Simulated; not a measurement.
Runs of the program on HfS. It takes space group P-6m2 (No. 187, hexagonal). Conventional cell: a = 3.385 Å, b = 3.385 Å, c = 3.429 Å, α = 90.00°, β = 90.00°, γ = 120.00°. Hf (site symmetry -6m2) is surrounded by 6 S at 2.60 Å. S (site symmetry -6m2) has 6 Hf at 2.60 Å as nearest neighbours. The cell comes from a database or a generator and needn't be the stable form of this composition.

| task | level | cell | cutoff (eV) | points for each segment of the path | gap on the mesh (eV) | pressure (GPa) | relaxed volume (Å³/atom) |
| --- | --- | --- | --- | --- | --- | --- | --- |
| single point | HF | as given | 420 | - | none | 14.4 | - |
| relaxation of cell and atoms | HSE03 | relaxed | 420 | - | none | 0.0 | (a) |
| band structure | HSEsol | as given | 420 | 4 | none | (b) | - |
| relaxation of cell and atoms | HF | relaxed | 420 | - | none | 0.0 | 18.48 |
| single point | r2SCANh | as given | 500 | - | none | 0.7 | - |
| single point | r2SCAN50 | as given | 500 | - | none | -1.2 | - |
| single point | r2SCAN0 | as given | 500 | - | none | 0.0 | - |
| relaxation of cell and atoms | HSEsol | relaxed | 420 | - | none | 0.0 | 16.65 |

Alike in all rows: potentials or basis built-in PAW; no spin polarisation; k mesh 5 × 5 × 4; smearing fermi-dirac 0.05 eV; the mesh is coarse, so values aren't converged.

Q: Estimate the missing entries.

A: (a) 17.07; (b) -3.5.

Caveats: all runs use coarse meshes; the PAW data sets come from PBE, with cores solved anew for the run's functional, which leaves a small shift of forces and pressure; the thresholds are loose for stress (some runs); the plane-wave basis is chosen anew once the cell has moved, so the energies of steps on either side of that aren't comparable (some runs); spin-orbit coupling is left out, which moves the levels of the heavy elements (some runs).

A k mesh can miss the band edges, and the runs leave out spin-orbit coupling on Hf.

A gap of «none» marks a metal or a gap under the smearing width.

Cost: 8 timed runs behind this (inputs of 2 atoms) needed 17 s to 1.8 min of wall time each (median 38 s), on 2 threads of AMD EPYC 7R13 (Zen 3) or Intel Xeon Platinum 8375C (Ice Lake), plus one NVIDIA H100 GPU for 6 of the runs. Of these: r2SCANh single point, 17 s on one NVIDIA H100 GPU, with 2 threads; HSEsol band structure, 33 s on one NVIDIA H100 GPU, with 2 threads; HSE03 cell relaxation, 45 s on one NVIDIA H100 GPU, with 2 threads; HF cell relaxation, 1.8 min on one NVIDIA H100 GPU, with 2 threads. This isn't a like-for-like benchmark. The hosts were shared, and the program was a development build.
